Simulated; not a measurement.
A plane-wave DFT run (scalar-relativistic PAW potentials unless the input names others): input and command.

```yaml
crystal:
  lattice:
    - [-6.0545916813, 1.1652067123, 8.3033250672]
    - [2.0181972271, -5.8260335617, 8.3033250672]
    - [4.0363944542, 4.6608268493, 8.3033250672]
  atoms:
    - { symbol: Tl, position: [0.0093873275, 0.0078152385, 0.0083672102], spin: 0.2 }
    - { symbol: In, position: [0.2862166439, 0.5703084877, 0.139082985] }
    - { symbol: In, position: [0.571986105, 0.1384360446, 0.2852517851] }
    - { symbol: In, position: [0.8553005988, 0.7136361584, 0.4257065364] }
    - { symbol: In, position: [0.1400567891, 0.2846129665, 0.5709586561] }
    - { symbol: In, position: [0.4266757373, 0.8536548078, 0.7142944545] }
    - { symbol: In, position: [0.7152625032, 0.425060728, 0.8543018108] }
    - { symbol: In, position: [0.1235085255, 0.1216626275, 0.1226566637], spin: 0.2 }
    - { symbol: In, position: [0.3984811755, 0.6806524368, 0.2551596574] }
    - { symbol: In, position: [0.6824514418, 0.2542985757, 0.3976114432] }
    - { symbol: In, position: [0.9697508735, 0.8227486582, 0.5410788036] }
    - { symbol: In, position: [0.2561046569, 0.396712653, 0.6815013203] }
    - { symbol: In, position: [0.5419498386, 0.967965805, 0.823652795] }
    - { symbol: In, position: [0.8244886394, 0.5402037641, 0.9688689433] }
    - { symbol: Se, position: [0.6151097151, 0.6134572574, 0.6140980564] }
    - { symbol: Se, position: [0.9014919434, 0.1842129126, 0.7578583591], spin: 0.2 }
    - { symbol: Se, position: [0.1857540211, 0.7572924219, 0.9005672741], spin: 0.2 }
    - { symbol: Se, position: [0.4736204012, 0.3270284117, 0.0437105602] }
    - { symbol: Se, position: [0.7589301647, 0.8999060836, 0.1847941946], spin: 0.2 }
    - { symbol: Se, position: [0.0446573069, 0.4719588768, 0.3277030403] }
    - { symbol: Se, position: [0.3287024186, 0.0430602088, 0.4726081979] }
    - { symbol: Se, position: [0.8304697188, 0.8287094539, 0.8295874566] }
    - { symbol: Se, position: [0.1163034359, 0.4094015108, 0.9689399099] }
    - { symbol: Se, position: [0.4112820315, 0.9680243619, 0.1154566046] }
    - { symbol: Se, position: [0.6881039256, 0.5426986492, 0.2584400668] }
    - { symbol: Se, position: [0.9698236435, 0.1145322496, 0.4104071242] }
    - { symbol: Se, position: [0.2593325386, 0.6863351763, 0.543552436] }
    - { symbol: Se, position: [0.5444843775, 0.2575240042, 0.687242401] }
  host:
    lattice:
      - [2.0181972271, 1.1652067123, 8.3033250672]
      - [-2.0181972271, 1.1652067123, 8.3033250672]
      - [0.0, -2.3304134247, 8.3033250672]
    atoms:
      - { symbol: In, position: [4.75049e-05, 4.75049e-05, 4.75049e-05] }
      - { symbol: In, position: [0.1121766891, 0.1121766891, 0.1121766891] }
      - { symbol: Se, position: [0.6151385374, 0.6151385374, 0.6151385374] }
      - { symbol: Se, position: [0.8303372686, 0.8303372686, 0.8303372686] }
total_charge: 1
basis:
  ecutwfc: 420
  xc_grid: 2
  precision: f64
kpoints:
  mp_grid: { grid: [2, 2, 2], shift: [0.5, 0.5, 0.5] }
hamiltonian:
  xc: pbe
  dispersion: d3bj
scf:
  occupations: { method: gaussian, width: 0.02 }
  eigensolver: { kind: davidson }
output:
  forces: true
  eigenvalues: true
magnetization:
  spin_polarized: true
```

```bash
dft run input.yaml --threads 4 --pin off --max-ram 10240MiB --backend cpu --events-out ev --progress --plain --runs-dir out
```

Abridged log:
```
Basis set: ecut = 420 eV, 16041 PW (Γ), exchange–correlation on 144×144×144 points (8 copies of the dense FFT grid, shifted against one another)
Bands: 244, of which v1, the nominal top of the filled ones, is band 203 counted from 1 (202 counted from 0)
Symmetry: 1 space group operations
k-points: 4 of 8 (time reversal used)
SCF iter   1: F=—  HF=-160830.290965 eV  |F-HF|=—  |Δ(HF+E_count)|=         —  Δρ=2.52e-2 (↑2.51e-2 ↓2.52e-2) dr2=9.91e1  dr2_m=2.08e-1  M=0.244 μB ∫|m|=0.270 μB  β_m=0.30  ethr=2.42e-2  ⟨swp⟩=3.0  Hψ=9082  notcnv=0
spin=Collinear: Resta preconditioning applied to the charge; magnetization (m = ρ↑ − ρ↓) channel mixes plain (no charge-response kernel on spin).
SCF iter   2: F=—  HF=-160814.971410 eV  |F-HF|=—  |Δ(HF+E_count)|=    1.53e1  Δρ=1.34e-2 (↑1.34e-2 ↓1.31e-2) dr2=1.46e1  dr2_m=1.03e-1  M=0.266 μB ∫|m|=0.290 μB  β_m=0.30  ethr=2.42e-2  ⟨swp⟩=4.8  Hψ=4326  notcnv=0
spin=Collinear: Kerker preconditioning applied to the charge; magnetization (m = ρ↑ − ρ↓) channel mixes plain (no charge-response kernel on spin).
SCF iter   3: F=—  HF=-160812.742937 eV  |F-HF|=—  |Δ(HF+E_count)|=    2.23e0  Δρ=7.77e-3 (↑7.77e-3 ↓7.26e-3) dr2=1.59e0  dr2_m=5.08e-2  M=0.291 μB ∫|m|=0.313 μB  β_m=0.30  ethr=3.60e-3  ⟨swp⟩=7.1  Hψ=4954  notcnv=0  defer=6
SCF iter   4: F=—  HF=-160812.307526 eV  |F-HF|=—  |Δ(HF+E_count)|=   4.35e-1  Δρ=3.34e-3 (↑3.34e-3 ↓3.21e-3) dr2=3.97e-1  dr2_m=2.50e-2  M=0.319 μB ∫|m|=0.339 μB  β_m=0.30  ethr=3.92e-4  ⟨swp⟩=3.8  Hψ=4092  notcnv=0
SCF iter   5: F=—  HF=-160812.282469 eV  |F-HF|=—  |Δ(HF+E_count)|=   2.51e-2  Δρ=2.37e-3 (↑2.09e-3 ↓2.37e-3) dr2=8.62e-2  dr2_m=1.24e-2  M=0.345 μB ∫|m|=0.366 μB  β_m=0.30  ethr=9.81e-5  ⟨swp⟩=5.2  Hψ=4850  notcnv=0  defer=3
SCF iter   6: F=—  HF=-160812.362027 eV  |F-HF|=—  |Δ(HF+E_count)|=   7.96e-2  Δρ=1.72e-3 (↑1.72e-3 ↓1.59e-3) dr2=7.61e-2  dr2_m=6.21e-3  M=0.370 μB ∫|m|=0.391 μB  β_m=0.30  ethr=2.13e-5  ⟨swp⟩=6.8  Hψ=5679  notcnv=0  defer=8
Mixer restart at iter 6: flushing history
spin-set hold released at iteration 6 (site moments contracting): the magnetisation degrees of freedom join the quasi-Newton model from the next iteration; the mixer history was flushed
SCF iter   7: F=—  HF=-160812.312957 eV  |F-HF|=—  |Δ(HF+E_count)|=   4.91e-2  Δρ=1.25e-3 (↑1.25e-3 ↓1.11e-3) dr2=3.91e-2  dr2_m=3.14e-3  M=0.395 μB ∫|m|=0.417 μB  β_m=0.46  ethr=1.88e-5  ⟨swp⟩=3.8  Hψ=4549  notcnv=0  defer=5
spin=Collinear: Resta preconditioning applied to the charge; magnetization (m = ρ↑ − ρ↓) channel mixes plain (no charge-response kernel on spin).
SCF iter   8: F=—  HF=-160812.299681 eV  |F-HF|=—  |Δ(HF+E_count)|=   1.33e-2  Δρ=5.27e-4 (↑5.27e-4 ↓4.45e-4) dr2=8.87e-3  dr2_m=3.84e-4  M=0.444 μB ∫|m|=0.471 μB  β_m=0.73  ethr=9.65e-6  ⟨swp⟩=6.6  Hψ=5146  notcnv=0  defer=6
SCF iter   9: F=—  HF=-160812.302085 eV  |F-HF|=—  |Δ(HF+E_count)|=   2.40e-3  Δρ=1.69e-4 (↑1.69e-4 ↓1.60e-4) dr2=1.01e-3  dr2_m=1.40e-5  M=0.484 μB ∫|m|=0.519 μB  β_m=0.76  ethr=2.19e-6  ⟨swp⟩=5.2  Hψ=4788  notcnv=0  defer=6
SCF iter  10: F=—  HF=-160812.302464 eV  |F-HF|=—  |Δ(HF+E_count)|=   3.79e-4  Δρ=6.07e-5 (↑5.86e-5 ↓6.07e-5) dr2=1.82e-4  dr2_m=3.80e-6  M=0.488 μB ∫|m|=0.526 μB  β_m=0.88  ethr=2.48e-7  ⟨swp⟩=5.2  Hψ=4595  notcnv=0  defer=6
SCF iter  11: F=—  HF=-160812.302716 eV  |F-HF|=—  |Δ(HF+E_count)|=   2.52e-4  Δρ=2.38e-5 (↑2.38e-5 ↓2.37e-5) dr2=2.58e-5  dr2_m=1.37e-8  M=0.491 μB ∫|m|=0.532 μB  β_m=0.80  ethr=4.49e-8  ⟨swp⟩=4.8  Hψ=4355  notcnv=0  defer=6
SCF iter  12: F=—  HF=-160812.302720 eV  |F-HF|=—  |Δ(HF+E_count)|=   4.42e-6  Δρ=9.41e-6 (↑9.41e-6 ↓9.26e-6) dr2=4.03e-6  dr2_m=2.33e-8  M=0.491 μB ∫|m|=0.532 μB  β_m=0.82  ethr=6.38e-9  ⟨swp⟩=4.6  Hψ=4989  notcnv=0  defer=5
SCF iter  13: F=—  HF=-160812.302722 eV  |F-HF|=—  |Δ(HF+E_count)|=   2.18e-6  Δρ=3.58e-6 (↑3.58e-6 ↓3.14e-6) dr2=4.72e-7  dr2_m=5.63e-9  M=0.491 μB ∫|m|=0.532 μB  β_m=0.88  ethr=9.96e-10  ⟨swp⟩=4.6  Hψ=4387  notcnv=0  defer=5
SCF iter  14: F=—  HF=-160812.302723 eV  |F-HF|=—  |Δ(HF+E_count)|=   5.04e-7  Δρ=1.21e-6 (↑1.11e-6 ↓1.21e-6) dr2=7.56e-8  dr2_m=4.57e-10  M=0.491 μB ∫|m|=0.532 μB  β_m=0.86  ethr=1.17e-10  ⟨swp⟩=4.6  Hψ=5317  notcnv=0  defer=5
SCF iter  15: F=-160812.302723 eV  HF=-160812.302723 eV  |F-HF|=4.22e-9  |Δ(HF+E_count)|=   3.13e-8  Δρ=3.80e-7 (↑3.77e-7 ↓3.80e-7) dr2=7.95e-9  dr2_m=1.10e-10  M=0.491 μB ∫|m|=0.532 μB  ethr=1.87e-11  ⟨swp⟩=4.6  Hψ=4508  notcnv=0  defer=5
SCF 1 converged in 15 iterations: F = -160812.302723 eV  dr2 = 7.95e-9
  Residual-converged pass: ⟨swp⟩=2.0  Hψ=3495  notcnv=0  max |occ|·‖R‖ = 6.1e-6 eV (tolerance 6.7e-6 eV) dr2=8.33e-9  dr2_m=1.11e-10  dr2_onsite=2.85e-9  max |Δocc| = 6.2e-12
SCF converged after 15 iterations
Magnetization: 0.4910 μB (202.7455 up, 202.2545 down)
Absolute magnetization: 0.5182 μB (∫|ρ↑−ρ↓|, with the PAW one-centre terms)
Spin contamination: 0.0002 ħ² per cell (⟨S²⟩ above its minimum at these occupations)
Per-site moments (μB) at R_I (Å): [(0.00345429, 1.14230649), (0.00268276, 1.08879473), (0.00268447, 1.08881232), (0.00272166, 1.08797710), (0.00268578, 1.08878685), (0.00272040, 1.08799328), (0.00272237, 1.08789178), (0.00120111, 1.08155920), (0.00315753, 1.09504944), (0.00315758, 1.09503966), (0.00330150, 1.09549995), (0.00315909, 1.09507470), (0.00330039, 1.09548632), (0.00330207, 1.09548630), (0.02017095, 1.09442591), (0.02016963, 1.08789178), (0.02018114, 1.08799328), (0.01832145, 1.09438478), (0.02018370, 1.08797710), (0.01831266, 1.09432980), (0.01832510, 1.09438066), (0.02099129, 1.0958 ...
Free energy (F): -160812.302723 eV
Harris-Foulkes:  -160812.302723 eV  (|F-HF|=4.22e-9)
Internal energy: -160812.298659 eV  (E = F + TS)
E sigma→0 (E₀):  -160812.300691 eV
Entropy (-TS):   -0.004064 eV (-0.145 meV/atom)
Fermi energy:    6.953691 eV
  E_disp       = -8.432675  (pairwise vdW)
--- Forces (eV/Å), atoms counted from 1 ---
  atom   1  Tl     0.00018801    -0.00021530    -0.00817209
  atom   2  In    -0.00037200    -0.00036420    -0.00157889
  atom   3  In    -0.00025685     0.00139313    -0.00133224
  atom   4  In     0.00128798    -0.00059337    -0.00007443
  atom   5  In     0.00023916     0.00026527    -0.00088516
  atom   6  In    -0.00060493     0.00207051    -0.00052545
  atom   7  In    -0.00057806    -0.00138156     0.00076164
  atom   8  In    -0.00015922    -0.00007476     0.00470290
  atom   9  In     0.00005238    -0.00007883     0.00058288
  atom  10  In    -0.00032941    -0.00028093     0.00001770
  atom  11  In     0.00034421     0.00058517    -0.00032280
  atom  12  In     0.00115856     0.00143419     0.00062306
  atom  13  In    -0.00038255     0.00010038    -0.00017033
  atom  14  In    -0.00109368     0.00000011     0.00041750
  atom  15  Se     0.00142181    -0.00041868    -0.00000933
  atom  16  Se    -0.00080413     0.00392856     0.00601633
  atom  17  Se    -0.00070151    -0.00001988     0.00438008
  atom  18  Se     0.00262386    -0.00036795     0.00186246
  atom  19  Se     0.00016198     0.00002208     0.00496116
  atom  20  Se    -0.00146519     0.00128115     0.00265021
  atom  21  Se    -0.00085092    -0.00091802     0.00223126
  atom  22  Se    -0.00024447     0.00038728    -0.00201639
  atom  23  Se    -0.00109703    -0.00089250    -0.00100483
  atom  24  Se     0.00262769    -0.00114293    -0.00263548
  atom  25  Se     0.00059315     0.00079066    -0.00299333
  atom  26  Se    -0.00223464    -0.00292643    -0.00211297
  atom  27  Se    -0.00091269    -0.00026282    -0.00222103
  atom  28  Se     0.00138805    -0.00231989    -0.00307547
```

Apart from outputs, empty bands and the relaxation, which only the reference makes, the input differs from a reference run on usual settings in scf.eigensolver.kind: not typed → "davidson"; basis.precision: not typed → "f64". The reference, at the same geometry, ended its own course with largest force 0.008 eV/Å, no gap on the mesh. This run converged in 15 SCF iterations with an energy at zero smearing within 0.01 meV/atom of the reference's, largest force 0.008 eV/Å, no gap on the mesh.

It took 66 s on 4 threads of AMD EPYC 9R45 96-Core Processor (Zen 5), on a shared host, peak memory 4.2 GiB.